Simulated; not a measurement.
Structure: a 16-atom cell of CsAsO4H2 (Fdd2) from a materials database, at its r2SCAN minimum. The symmetry is Fdd2 (No. 43, orthorhombic); a = 11.185 Å, b = 11.612 Å, c = 7.882 Å in the conventional setting, 16.00 Å³ an atom. Around Cs lie 8 O at 3.07–3.32 Å; around H lie 2 O at 1.03–1.52 Å; around As lie 4 O at 1.66–1.74 Å; around O lie 1 H at 1.03 Å and 1 As at 1.74 Å and 2 Cs at 3.16–3.32 Å; around O lie 1 H at 1.52 Å and 1 As at 1.66 Å and 2 Cs at 3.07–3.23 Å.

```cif
data_structure
_symmetry_space_group_name_H-M 'Fdd2'
_symmetry_Int_Tables_number 43
_cell_length_a 11.1847
_cell_length_b 11.6119
_cell_length_c 7.8823
_cell_angle_alpha 90.000
_cell_angle_beta 90.000
_cell_angle_gamma 90.000
_cell_volume 1023.72
loop_
_atom_site_label
_atom_site_type_symbol
_atom_site_symmetry_multiplicity
_atom_site_Wyckoff_symbol
_atom_site_fract_x
_atom_site_fract_y
_atom_site_fract_z
_atom_site_occupancy
Cs1 Cs 8 a 0.25000 0.25000 0.51145 1
H1 H 16 b 0.92852 0.20912 0.62744 1
As1 As 8 a 0.25000 0.25000 0.99196 1
O1 O 16 b 0.63082 0.22346 0.62747 1
O2 O 16 b 0.77690 0.13135 0.38073 1
```

The questions ask for values computed with a PAW code on this geometry. The values are computed, non-magnetic, and not measurements.

Given (4×4×4 mesh): PBE gives a direct gap of 4.29 eV at Γ.

Question: How does the gap change from PBE to PBE+SOC (4×4×4)?

Answer: The PBE+SOC gap is direct at Γ: 4.29 eV. The gap differs by 0.00 eV from PBE's.

Question: What does r2SCAN give for the gap (4×4×4 mesh)?

Answer: The r2SCAN gap is direct at Γ: 4.87 eV. The gap differs by +0.58 eV from PBE's.

Question: How does the gap change from PBE to HSE06 (4×4×4)?

Answer: HSE06 gives a direct gap of 6.06 eV at Γ. The gap differs by +1.77 eV from PBE's.

Question: How does the gap change from PBE to PBE0 (4×4×4)?

Answer: The PBE0 gap is direct at Γ: 6.82 eV. The gap differs by +2.53 eV from PBE's.

Only the levels marked +SOC include spin-orbit coupling.

Time and hardware: 7 timed runs behind this (inputs of 16 atoms) needed 14 s to 3.6 min of wall time each (median 74 s), on one NVIDIA H100 GPU, with 2 threads of AMD EPYC 7R13 (Zen 3). For example: r2SCAN single point, 14 s; PBE band structure, 22 s; r2SCAN relaxation, 74 s; PBE relaxation, 1.9 min; HSE06 single point, 3.3 min; PBE0 single point, 3.6 min. Each time covers all that its run computed. The hosts were shared, so the times are rough. The program was a development build.
